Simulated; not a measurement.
# PbSeO₄: field gradients at two levels of theory

Cell: a structure deposited in the COD, ions relaxed with PBE at fixed cell.

Space group Pnma (No. 62); a = 8.5920, b = 5.6300, c = 7.1290 Å.

| site | Wyckoff | site symmetry | x | y | z |
| --- | --- | --- | --- | --- | --- |
| Pb | 4c | .m. | 0.1890 | 0.2500 | 0.1782 |
| Se | 4c | .m. | 0.0623 | 0.2500 | 0.6824 |
| O9 | 4c | .m. | 0.8898 | 0.2500 | 0.5807 |
| O13 | 4c | .m. | 0.2113 | 0.2500 | 0.5332 |
| O17 | 8d | 1 | 0.0776 | 0.0077 | 0.8167 |

One atom of each set is listed.

First run. Level of theory: DFT, PBE, plane waves and PAW, scalar-relativistic, 420 eV cutoff, Γ-centred 3×4×4 k-points, Fermi–Dirac smearing 0.02 eV.

| site | V_zz (10²¹ V/m²) | η |
| --- | --- | --- |
| Pb | 11.58 | 0.56 |
| Se | 0.40 | 0.11 |
| O9 | 17.50 | 0.05 |
| O13 | 16.65 | 0.16 |
| O17 | 16.10 | 0.07 |

Second run. The same atoms and settings, except that the functional is PBEsol.

**Question.** What does the second run give?

**Answer.** 

```json
{"site": "Pb", "V_zz": "11.63", "η": "0.55", "change of V_zz": "+0.05"}
{"site": "Se", "V_zz": "0.41", "η": "0.24", "change of V_zz": "+0.01"}
{"site": "O9", "V_zz": "17.19", "η": "0.05", "change of V_zz": "-0.31"}
{"site": "O13", "V_zz": "16.32", "η": "0.16", "change of V_zz": "-0.33"}
{"site": "O17", "V_zz": "15.76", "η": "0.07", "change of V_zz": "-0.34"}
```

The largest change of V_zz is on O17, from 16.10 to 15.76. In per cent, |V_zz| changes by 0 on Pb, -2 on O (all sites that start above 0.5).

Spin–orbit coupling is left out, which by the program's warning shifts gradients at and beside heavy atoms such as Pb by some per cent, and by up to a factor of two. The database positions were far from equilibrium, so the relaxed structure may not be the compound's real one.
For the first run: At this cell the principal stresses reach 5 GPa in size with PBE, which can matter for small gradients.

Time and hardware: of two timed runs behind this (inputs of 24 atoms), the shorter took 81 s of wall time and the longer 6.1 min, on one thread of Arm Neoverse V1. Launch command: `dft run input.yaml --threads 1 --pin off --max-ram 3072MiB --backend cpu --events-out ev --progress --plain --runs-dir out`. The hosts were shared with other jobs. The program was a development build.
